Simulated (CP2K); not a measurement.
Runs of CP2K 2026.2 on TaC. It takes space group Fm-3m (No. 225, cubic). The conventional cell has a = 4.446 Å, b = 4.446 Å, c = 4.446 Å, α = 90.00°, β = 90.00°, γ = 90.00°. Ta (site symmetry m-3m) is surrounded by 6 C at 2.22 Å. C (site symmetry m-3m) is surrounded by 6 Ta at 2.22 Å. 

```csv
level,potentials or basis,smearing,EPS_DEFAULT,points a segment of the path (NPOINTS),bands added on the path,CUTOFF of the grids,gap on the mesh (eV),pressure (GPa)
PBE,"POTENTIAL_UZH Ta GTH-PBE-q13, C GTH-PBE-q4; TZVP-MOLOPT-PBE-GTH basis",fermi-dirac 0.0259 eV,1.0E-10,10,6,450 Ry,none,(a)
PBEsol,"POTENTIAL_UZH Ta GTH-PBE-q13, C GTH-PBE-q4; TZVP-MOLOPT-PBE-GTH basis",fermi-dirac 0.01 eV,1.0E-10,6,6,450 Ry,none,-3.0
LDA,"GTH_POTENTIALS Ta GTH-PADE-q13, C GTH-PADE-q4; TZVP-MOLOPT-PBE-GTH basis",fermi-dirac 0.05 eV,1.0E-10,6,6,450 Ry,none,-36.1
r2SCAN,"POTENTIAL_UZH Ta GTH-SCAN-q13, C GTH-SCAN-q4; TZVP-MOLOPT-SCAN-GTH basis",fermi-dirac 0.1 eV,1.0E-9,10,6,675 Ry,none,-0.9
TB-mBJ,"POTENTIAL_UZH Ta GTH-PBE-q13, C GTH-PBE-q4; TZVP-MOLOPT-PBE-GTH basis",fermi-dirac 0.0259 eV,1.0E-10,6,2,675 Ry,none,-
PBE,"POTENTIAL_UZH Ta GTH-PBE-q13, C GTH-PBE-q4; TZVP-MOLOPT-PBE-GTH basis",fermi-dirac 0.05 eV,1.0E-9,8,2,450 Ry,none,3.1
```

Alike in all rows: task band structure; no spin polarisation; cell as given; k mesh 10 × 10 × 10.

Q: Estimate the missing entries.

A: (a) 3.0.

Caveats: spin-orbit coupling is left out, which moves the levels of the heavy elements; the basis of atomic orbitals isn't converged, which shifts pressures, moduli and gaps; the potentials were made for another functional, which shifts forces and pressure (some runs); the pressure on the cell as given is tens of GPa (some runs); this is a model potential without an energy functional, so only levels have meaning (some runs).

A k mesh can miss the band edges, and the runs leave out spin-orbit coupling on Ta.

A gap of «none» marks a metal or a gap under the smearing width.

Wall times with 2 atoms in the input: PBEsol band structure, 86 s; LDA band structure, 87 s; PBE band structure (2 runs), 86 s to 1.7 min each; r2SCAN band structure, 2.5 min; TB-mBJ band structure, 7.3 min. They ran on 2 threads of Arm Neoverse V1. Launch command: `OMP_NUM_THREADS=2 cp2k.psmp -i tac_bands.inp -o tac_bands.out`. Each time covers all that its run computed. The hosts were shared with other jobs, which can slow a run.
